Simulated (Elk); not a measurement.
Crystal: KF (Carobbiite).

```
CELL_PARAMETERS angstrom
0.00000 2.67185 2.67185
2.67185 0.00000 2.67185
2.67185 2.67185 0.00000
ATOMIC_POSITIONS crystal
K 0.00000 0.00000 0.00000
F 0.50000 0.50000 0.50000
```

Base run:

```yaml
Program: Elk 11.2.3 (patched build)
Functional: LDA
Potentials_or_basis: APW+lo
rgkmax: 8
k_mesh: 9 × 9 × 9
Occupations: fermi-dirac, width 0.05 eV
Spin: no spin polarisation
```

Its results: band gap on the k mesh 5.80 eV, direct.

After a change of settings the same cell gave: band gap on the k mesh 10.21 eV, direct. Which change was it?
A. functional from LDA to TB-mBJ
B. functional from LDA to PBE
C. functional from LDA to PBEsol

A.

Caveats: this is a model potential without an energy functional, so only levels have meaning (some runs).

Cost: 4 timed runs behind this (inputs of 2 atoms) took 12 to 50 s of wall time each, on 2 threads of Intel Xeon Platinum 8259CL (Skylake/Cascade Lake). The hosts were shared with other jobs, which can slow a run.
